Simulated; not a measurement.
A crystal relaxed with r2SCAN has space group P2_1/m (No. 11) and a = 4.448 Å, b = 3.943 Å, c = 6.425 Å, β = 107.3°.

```json
{"atom": "La", "site": "2e", "x": "0.3302", "y": "0.7500", "z": "0.6928"}
{"atom": "H", "site": "2e", "x": "0.0218", "y": "0.2500", "z": "0.9307"}
{"atom": "Xx", "site": "2e", "x": "0.2403", "y": "0.2500", "z": "0.4623"}
{"atom": "Xx", "site": "2e", "x": "0.2419", "y": "0.2500", "z": "0.9401"}
```

r2SCAN gives an indirect gap of 4.40 eV, from B to Γ; the least direct gap is 4.61 eV at Γ. With PBE the valence top lies at B and the conduction bottom at Γ, 3.94 eV higher; the smallest vertical gap, at Γ, is 4.15 eV. Meshes: r2SCAN 6×6×4, PBE 6×6×4.

Question: Which element is Xx?
A. Se
B. O
C. S
D. Te

Answer: B. Xx is O: an 8-atom cell of LaO₂H (P2_1/m) from a materials database. La has 7 O at 2.40–2.63 Å; H has 1 O at 0.96 Å; O has 4 La at 2.40–2.43 Å; O has 1 H at 0.96 Å and 3 La at 2.55–2.63 Å.

Spin-unpolarised throughout; all numbers are computed.

Spin-orbit coupling is left out.

Wall times with 8 atoms in the input: PBE band structure, 9.7 s; r2SCAN single point, 19 s; PBE relaxation, 56 s; r2SCAN relaxation, 98 s. They ran on 4 threads of Arm Neoverse N1. This isn't a like-for-like benchmark. The hosts were shared, and the program was a development build.
